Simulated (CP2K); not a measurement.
Al2O3:

```
CELL_PARAMETERS angstrom
5.56391 0.00000 0.00000
2.84120 4.78379 0.00000
0.00000 0.00000 4.92453
ATOMIC_POSITIONS crystal
Al 0.00767 0.32864 0.93177
Al 0.67136 0.99233 0.93177
Al 0.32864 0.00767 0.43177
Al 0.99233 0.67136 0.43177
O 0.21910 0.78090 0.48915
O 0.10106 0.34116 0.58752
O 0.65884 0.89894 0.58752
O 0.34116 0.10106 0.08752
O 0.89894 0.65884 0.08752
O 0.78090 0.21910 0.98915
```

Measurements of this composition are mostly on another form, of space group No. 167.

Base run:

| Quantity | Value |
| --- | --- |
| Program | CP2K 2026.2 |
| Functional | AM05 |
| Potentials or basis | POTENTIAL_UZH Al GTH-PBE-q3, O GTH-PBE-q6; DZVP-MOLOPT-PBE-GTH basis |
| Density cutoff | 11565 eV |
| k mesh | 4 × 4 × 4 |
| Occupations | fermi-dirac, width 0.05 eV |
| Spin | no spin polarisation |

Its results: band gap on the k mesh 4.37 eV, direct; pressure 4.1 GPa; largest force 0.218 eV/Å.

Question: The run is repeated on the same cell with these changes: functional from AM05 to PBEsol. What comes out?

Answer: Band gap on the k mesh 4.26 eV, direct; pressure 3.5 GPa; largest force 0.208 eV/Å.

Caveats: the potentials were made for another functional, which shifts forces and pressure; the basis of atomic orbitals isn't converged, which shifts pressures, moduli and gaps.

Wall time of the runs with 10 atoms in the input: PBEsol band structure, 83 s; AM05 single point, 97 s. They ran on one thread of Intel Xeon 6975P-C (Granite Rapids). Launch command of the longer: `OMP_NUM_THREADS=1 cp2k.psmp -i al2o3_scf.inp -o al2o3_scf.out`. The times give a sense of scale, and aren't a controlled comparison. The hosts were shared with other jobs.
